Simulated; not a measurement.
SrMn2As2:

```
Sr As Mn
1.0
     4.07631    0.00000    0.00000
    -2.03815    3.53019    0.00000
     0.00000    0.00000    7.35147
Sr As Mn
1 2 2
Direct
  0.00000 0.00000 0.00000
  0.33333 0.66667 0.28204
  0.66667 0.33333 0.71796
  0.33333 0.66667 0.61232
  0.66667 0.33333 0.38768
```

The cell is a database's computed one.

Base run:

| Property | Result |
| --- | --- |
| Program | unnamed code |
| Functional | PBEsol |
| Potentials or basis | built-in PAW |
| Cutoff | 420 eV (not typed: the program's choice for these potentials) |
| k mesh | 8 × 8 × 4 |
| Occupations | fermi-dirac, width 0.05 eV |
| Spin | no spin polarisation |

Its results: band gap on the k mesh none (metal or under the smearing width); pressure -11.4 GPa; largest force 1.437 eV/Å.

Task: The run is repeated on the same cell with these changes: spin from no spin polarisation to collinear spin, antiferromagnetic start. What comes out?

Result: Band gap on the k mesh none (metal or under the smearing width); pressure -0.5 GPa; net moment 0.00 μB per cell; site moments Sr +0.00; As +0.01, -0.01; Mn +3.28, -3.28 μB; largest force 0.341 eV/Å.

Caveats: the PAW data sets come from PBE, with cores solved anew for the run's functional, which leaves a small shift of forces and pressure; forces of over 1 eV/Å show positions far from the minimum, so gaps and moduli don't describe the material at rest (some runs).

Cost: of two timed runs behind this (PBEsol single point; inputs of 5 atoms), the shorter took 8.8 s of wall time and the longer 43 s, on one thread of Intel Xeon at 2.3 GHz. Launch command: `dft run input.yaml --threads 1 --pin off --max-ram 3584MiB --backend cpu --events-out ev --progress --plain --runs-dir out`. The hosts were shared with other jobs. The program was a development build.
